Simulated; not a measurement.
Runs of the program on LaCo2P2. It takes space group I4/mmm (No. 139, tetragonal). Conventional cell: a = 3.800 Å, b = 3.800 Å, c = 11.014 Å, α = 90.00°, β = 90.00°, γ = 90.00°. La (site symmetry 4/mmm) has 8 P at 3.15 Å and 8 Co at 3.35 Å as nearest neighbours. Co (site symmetry -4m2) has 4 P at 2.20 Å as nearest neighbours. P (site symmetry 4mm) is surrounded by 4 Co at 2.20 Å. The cell is a database's computed one.

| cell | target pressure (GPa) | gap on the mesh (eV) | pressure (GPa) | moment (μB) |
| --- | --- | --- | --- | --- |
| relaxed | 0 | none | 0.0 | (a) |
| relaxed to 2 GPa | 2 | none | 2.0 | (b) |
| relaxed to 5 GPa | 5 | none | 5.0 | 0.76 |
| relaxed to 10 GPa | 10 | none | 10.0 | 0.91 |
| relaxed to 20 GPa | 20 | none | 20.0 | 1.26 |

Alike in all rows: task relaxation of cell and atoms; level PBEsol; potentials or basis built-in PAW; spin collinear, ferromagnetic start; k mesh 10 × 10 × 10; cutoff (eV) 420; smearing fermi-dirac 0.05 eV.

Question: Estimate the missing entries.

Answer: (a) 0.62; (b) 0.60.

Caveats: the plane-wave basis is chosen anew once the cell has moved, so the energies of steps on either side of that aren't comparable; the PAW data sets come from PBE, with cores solved anew for the run's functional, which leaves a small shift of forces and pressure.

A k mesh can miss the band edges, and the runs leave out spin-orbit coupling on La.

A gap of «none» marks a metal or a gap under the smearing width.

Timing: 5 timed runs behind this (PBEsol cell relaxation; inputs of 5 atoms) took 2.4 to 7.6 min of wall time each (median 5 min), on 1 to 2 threads of Intel Xeon Platinum 8259CL (Skylake/Cascade Lake) or Intel Xeon at 2.3 GHz. Launch command of the longest: `dft run input.yaml --threads 1 --pin off --max-ram 3584MiB --backend cpu --events-out ev --progress --plain --runs-dir out`. The hosts were shared with other jobs. The program was a development build.
